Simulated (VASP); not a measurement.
# MnS (F-43m) in VASP: further runs, part 3 of 3

VASP 6.6.1. The steps go on from the part before.

## 11. Equation of state, PBEsol, collinear spin, ferromagnetic start, 14.53 Å³/atom (volume scaled by 0.96)

Contents of INCAR:

```
PREC = Accurate
ENCUT = 520
EDIFF = 1E-7
ISMEAR = -1
SIGMA = 0.05
LREAL = F
LASPH = T
NELM = 150
ALGO = Normal
ISIF = 2
LWAVE = F
LCHARG = F
ISPIN = 2
MAGMOM = 4 0
LORBIT = 11
LMAXMIX = 4
GGA = PS
NBANDS = 20
```

Contents of KPOINTS:

```
regular mesh
0
Gamma
  9 9 9
```

Contents of POSCAR:

```
MnS
1.0
    0.0000000000      2.4400341398      2.4400341398
    2.4400341398      0.0000000000      2.4400341398
    2.4400341398      2.4400341398      0.0000000000
Mn S
1 1
Direct
    0.0000000000      0.0000000000      0.0000000000
    0.7500000000      0.7500000000      0.7500000000
```

Started as:

```sh
cat potpaw_PBE.64/Mn_pv/POTCAR potpaw_PBE.64/S/POTCAR > POTCAR
mpirun -np 1 vasp_std > vasp.out
```

It took 54 s on 1 thread of Intel Xeon Platinum 8559C (Emerald Rapids), shared host; peak memory 0.18 GiB.

Results (log left out):

| Property | Result |
| --- | --- |
| Free energy | -14.7723 eV |
| Pressure | 3.4 GPa |
| Band gap on the k mesh | none (metal or under the smearing width) |
| Net moment | 0.18 μB per cell |
| Site moments | Mn +0.17; S -0.00 μB |
| Valence electrons inside the program's atomic spheres | Mn 12.13; S 3.74 |

Caveat: the PAW data sets were made with another functional, which shifts forces and pressure a little; the moment fell far below its start of 4 μB, so a state of higher moment may lie lower in energy; semilocal functionals often make such compounds metallic where correlation or magnetic order opens a gap, which also shifts bond lengths.

## 12. Equation of state, PBEsol, collinear spin, ferromagnetic start, 14.83 Å³/atom (volume scaled by 0.98)

INCAR is that of step 11.

KPOINTS is that of step 11.

Contents of POSCAR:

```
MnS
1.0
    0.0000000000      2.4568624933      2.4568624933
    2.4568624933      0.0000000000      2.4568624933
    2.4568624933      2.4568624933      0.0000000000
Mn S
1 1
Direct
    0.0000000000      0.0000000000      0.0000000000
    0.7500000000      0.7500000000      0.7500000000
```

Potentials or basis: VASP PAW PBE potentials, release 64 (Mn_pv, S).

Started as:

```sh
cat potpaw_PBE.64/Mn_pv/POTCAR potpaw_PBE.64/S/POTCAR > POTCAR
mpirun -np 1 vasp_std > vasp.out
```

Run time: 53 s. Hardware: 1 thread of Intel Xeon Platinum 8559C (Emerald Rapids), shared host; peak memory 0.18 GiB.

It converged, with:

```
Free energy                                           : -14.7790 eV
Pressure                                              : 0.1 GPa
Band gap on the k mesh                                : none (metal or under the smearing width)
Net moment                                            : 0.21 μB per cell
Site moments                                          : Mn +0.20; S -0.01 μB
Valence electrons inside the program's atomic spheres : Mn 12.09; S 3.73
```

Caveat: the PAW data sets were made with another functional, which shifts forces and pressure a little; the moment fell far below its start of 4 μB, so a state of higher moment may lie lower in energy; semilocal functionals often make such compounds metallic where correlation or magnetic order opens a gap, which also shifts bond lengths.

## 13. Equation of state, PBEsol, collinear spin, ferromagnetic start, 15.44 Å³/atom (volume scaled by 1.02)

INCAR is that of step 12.

KPOINTS is that of step 12.

Contents of POSCAR:

```
MnS
1.0
    0.0000000000      2.4898444489      2.4898444489
    2.4898444489      0.0000000000      2.4898444489
    2.4898444489      2.4898444489      0.0000000000
Mn S
1 1
Direct
    0.0000000000      0.0000000000      0.0000000000
    0.7500000000      0.7500000000      0.7500000000
```

Started as:

```sh
cat potpaw_PBE.64/Mn_pv/POTCAR potpaw_PBE.64/S/POTCAR > POTCAR
mpirun -np 1 vasp_std > vasp.out
```

Wall time 70 s (1 thread of Intel Xeon Platinum 8559C (Emerald Rapids), shared host); peak memory 0.18 GiB.

The run converged. Its results:

- Free energy: -14.7589 eV
- Pressure: -5.4 GPa
- Band gap on the k mesh: none (metal or under the smearing width)
- Net moment: -0.26 μB per cell
- Site moments: Mn -0.25; S +0.01 μB
- Valence electrons inside the program's atomic spheres: Mn 12.00; S 3.71

Caveat: the PAW data sets were made with another functional, which shifts forces and pressure a little; the moment fell far below its start of 4 μB, so a state of higher moment may lie lower in energy; semilocal functionals often make such compounds metallic where correlation or magnetic order opens a gap, which also shifts bond lengths.

## 14. Equation of state, PBEsol, collinear spin, ferromagnetic start, 15.74 Å³/atom (volume scaled by 1.04)

INCAR is that of step 13.

KPOINTS is that of step 13.

Contents of POSCAR:

```
MnS
1.0
    0.0000000000      2.5060127231      2.5060127231
    2.5060127231      0.0000000000      2.5060127231
    2.5060127231      2.5060127231      0.0000000000
Mn S
1 1
Direct
    0.0000000000      0.0000000000      0.0000000000
    0.7500000000      0.7500000000      0.7500000000
```

Started as:

```sh
cat potpaw_PBE.64/Mn_pv/POTCAR potpaw_PBE.64/S/POTCAR > POTCAR
mpirun -np 1 vasp_std > vasp.out
```

Run time: 2.1 min. Hardware: 1 thread of Intel Xeon Platinum 8559C (Emerald Rapids), shared host; peak memory 0.19 GiB.

Results (log left out):

```yaml
Free_energy: -14.7344 eV
Pressure: -7.7 GPa
Band_gap_on_the_k_mesh: none (metal or under the smearing width)
Net_moment: -0.27 μB per cell
Site_moments: Mn -0.27; S +0.01 μB
Valence_electrons_inside_the_program's_atomic_spheres: Mn 11.96; S 3.70
```

Caveat: the PAW data sets were made with another functional, which shifts forces and pressure a little; the moment fell far below its start of 4 μB, so a state of higher moment may lie lower in energy; semilocal functionals often make such compounds metallic where correlation or magnetic order opens a gap, which also shifts bond lengths.

## 15. Single point, PBEsol, collinear spin, ferromagnetic start (atoms moved at random, drawn with an rms of 0.05 Å)

INCAR is that of step 14.

KPOINTS is that of step 14.

Contents of POSCAR:

```
MnS
1.0
    0.0000000000      2.4734634191      2.4734634191
    2.4734634191      0.0000000000      2.4734634191
    2.4734634191      2.4734634191      0.0000000000
Mn S
1 1
Direct
    0.0034950000     -0.0037280000      0.0013570000
    0.7271050000      0.7320970000      0.7624960000
```

Potentials or basis: VASP PAW PBE potentials, release 64 (Mn_pv, S).

Started as:

```sh
cat potpaw_PBE.64/Mn_pv/POTCAR potpaw_PBE.64/S/POTCAR > POTCAR
mpirun -np 1 vasp_std > vasp.out
```

Run time: 7.4 min. Hardware: 1 thread of Intel Xeon Platinum 8559C (Emerald Rapids), shared host; peak memory 0.44 GiB.

The run converged. Its results:

```yaml
Free_energy: -14.6970 eV
Pressure: -1.8 GPa
Largest_force: 1.450 eV/Å
Band_gap_on_the_k_mesh: none (metal or under the smearing width)
Net_moment: 0.23 μB per cell
Site_moments: Mn +0.23; S -0.01 μB
Valence_electrons_inside_the_program's_atomic_spheres: Mn 12.05; S 3.72
```

Forces in eV/Å, atoms in the order of the input:
```
Mn   0.094 -0.496 -1.359
S   -0.094  0.496  1.359
```

Stress tensor (GPa, compression positive):
```
-1.75 -7.66 -2.75
-7.66 -1.76  0.13
-2.75  0.13 -1.89
```

Levels at points of the mesh, in eV from the Fermi level:
Spin up:
| k point | band 7 | band 8 | band 9 | band 10 | band 11 | band 12 | band 13 | band 14 |
| --- | --- | --- | --- | --- | --- | --- | --- | --- |
| (0.00, 0.00, 0.00) | -4.52 | -0.90 | -0.87 | 3.10 | 3.45 | 3.85 | 4.13 | 7.81 |
Spin down:
```
           k point  band 6  band 7  band 8  band 9  band 10  band 11  band 12  band 13
(0.00, 0.00, 0.00)   -4.72   -4.46   -0.67   -0.61     3.17     3.53     3.95     4.20
```

Caveat: the PAW data sets were made with another functional, which shifts forces and pressure a little; the moment fell far below its start of 4 μB, so a state of higher moment may lie lower in energy; semilocal functionals often make such compounds metallic where correlation or magnetic order opens a gap, which also shifts bond lengths.

## 16. Equation of state, PBEsol, collinear spin, ferromagnetic start

Potentials or basis: VASP PAW PBE potentials, release 64 (Mn_pv, S).

No new run: the results of the series are fitted here.

Results:

```
Equilibrium volume                      : 14.85 Å³/atom
Bulk modulus                            : 150 GPa
Pressure derivative of the bulk modulus : 4.5
```

Energy against volume, from the lowest point:
```
volume (Å³/atom)  energy (meV/atom)
          14.225              13.23
          14.527               3.37
          14.830               0.00
          15.133               2.43
          15.435              10.06
          15.738              22.32
```

Caveat: the PAW data sets were made with another functional, which shifts forces and pressure a little.

## 17. Summary

```tsv
task	level	cell	ladder	gap on the mesh (eV)	pressure (GPa)	moment (μB)	largest force (eV/Å)
single point	PBE	as given	-	none	3.1	0.22	-
single point	PBE	atoms moved at random, drawn with an rms of 0.05 Å	-	none	4.0	0.21	1.48
equation of state	PBE	as given	-	-	-	-	-
single point	PBEsol	as given	free	none	-2.8	0.23	-
single point	PBEsol	atoms moved at random, drawn with an rms of 0.05 Å	free	none	-1.8	0.23	1.45
equation of state	PBEsol	as given	free	-	-	-	-
```

Alike in all rows: potentials or basis VASP PAW PBE potentials, release 64 (Mn_pv, S); spin collinear, ferromagnetic start; k mesh 9 × 9 × 9; cutoff (eV) 520; smearing fermi-dirac 0.05 eV.

Caveats: the moment fell far below its start of 4 μB, so a state of higher moment may lie lower in energy (some runs); semilocal functionals often make such compounds metallic where correlation or magnetic order opens a gap, which also shifts bond lengths (some runs); the PAW data sets were made with another functional, which shifts forces and pressure a little (some runs); the minimum lies near or beyond the end of the volumes run (some runs).

Absolute energies hang on the potentials; compare differences alone.
